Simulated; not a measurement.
## Ca5P8, one structure, two calculations

Cell: a Materials Project structure (computed, not necessarily an observed phase).

Space group C2/m (No. 12); a = 6.9146, b = 11.9011, c = 7.4959 Å, β = 108.15°.

| site | Wyckoff | site symmetry | x | y | z |
| --- | --- | --- | --- | --- | --- |
| Ca1 | 2d | 2/m | 0.5000 | 0.0000 | 0.5000 |
| Ca2 | 4h | 2 | 0.5000 | 0.6754 | 0.5000 |
| Ca4 | 4g | 2 | 0.5000 | 0.1654 | 0.0000 |
| P6 | 4i | m | 0.2207 | 0.0000 | 0.7579 |
| P8 | 8j | 1 | 0.7692 | 0.1520 | 0.7603 |
| P12 | 4i | m | 0.9478 | 0.0000 | 0.8370 |

One atom of each set is listed; the run and its k-mesh use a cell of 13 atoms with edges of 6.88, 6.88, 7.50 Å.

First run. Level of theory: DFT, PBE, plane waves and PAW, scalar-relativistic, 420 eV cutoff, Γ-centred 6×6×5 k-points, Fermi–Dirac smearing 0.05 eV.

| site | V_zz (10²¹ V/m²) | η |
| --- | --- | --- |
| Ca1 | 4.21 | 0.08 |
| Ca2 | -2.12 | 0.02 |
| Ca4 | 0.18 | 0.03 |
| P6 | 10.65 | 0.12 |
| P8 | 10.63 | 0.17 |
| P12 | 1.54 | 0.39 |

Second run. The same atoms and settings, except that the functional is r2SCAN and the cutoff is 500 eV.

**Question.** Given the first result, estimate the second.

**Answer.** 

```
site   V_zz     η  change of V_zz
 Ca1   4.31  0.08           +0.10
 Ca2  -2.15  0.01           -0.03
 Ca4   0.18  0.02            0.00
  P6  11.06  0.12           +0.41
  P8  11.04  0.17           +0.41
 P12   1.50  0.41           -0.04
```

The largest change of V_zz is on P6, from 10.65 to 11.06. In per cent, |V_zz| changes by +1 to +2 on Ca, -2 to +4 on P (all sites that start above 0.5).

For the first run: The largest force is 0.3 eV/Å, so the atoms aren't at the calculated equilibrium and relaxing them would move these values.

Of two timed runs behind this (inputs of 13 atoms), the shorter took 90 s of wall time and the longer 3.3 min, on one thread of Arm Neoverse V1. Launch command: `dft run input.yaml --threads 1 --pin off --max-ram 2560MiB --backend cpu --events-out ev --progress --plain --runs-dir out`. The hosts were shared, so the times are rough. The program was a development build.
